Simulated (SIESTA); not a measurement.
**Bi2TeSe2 (Skippenite): equation of state with PBE**

Bi2TeSe2 (Skippenite):

```xyz
5
Lattice="2.0915 1.2075 9.7123 -2.0915 1.2075 9.7123 0.0000 -2.4151 9.7123" Properties=species:S:1:pos:R:3 pbc="T T T"
Bi    0.0000    0.0000   17.5387
Bi    0.0000    0.0000   11.5983
Te    0.0000    0.0000    0.0000
Se    0.0000    0.0000   22.9716
Se    0.0000    0.0000    6.1654
```

```
Program             : SIESTA 5.4.2
Task                : equation of state
Functional          : PBE
Potentials or basis : PseudoDojo 0.4 standard (PBE files)
Basis               : DZP (energy shift 0.003 Ry; two zetas on semicore shells)
Grid cutoff         : 500 Ry
Energy shift        : 0.003 Ry
k mesh              : 7 × 7 × 7
Occupations         : fermi-dirac, width 0.05 eV
Spin                : no spin polarisation
```

```json
{"Equilibrium volume": "32.14 Å³/atom (rough: see the caveat)", "Bulk modulus at fixed shape and positions": "65 GPa (rough)"}
```

Energy against volume, from the lowest point:
```
volume (Å³/atom)  energy (meV/atom)
          27.669             130.05
          28.257              92.42
          28.846              60.63
          29.435              34.95
          30.023              14.92
          30.612               0.00
```

All runs of the series together: 35 min on 1 thread of Intel(R) Xeon(R) 6975P-C (Granite Rapids) (shared host).

Caveat: the fit is doubtful: noisy points or a state that changes with volume; the minimum lies near or beyond the end of the volumes run; the cell was scaled at fixed shape and fractional positions, which overstates the stiffness of a crystal with free parameters, most of all of layers and chains; the basis of atomic orbitals isn't converged, which shifts pressures, moduli and gaps.
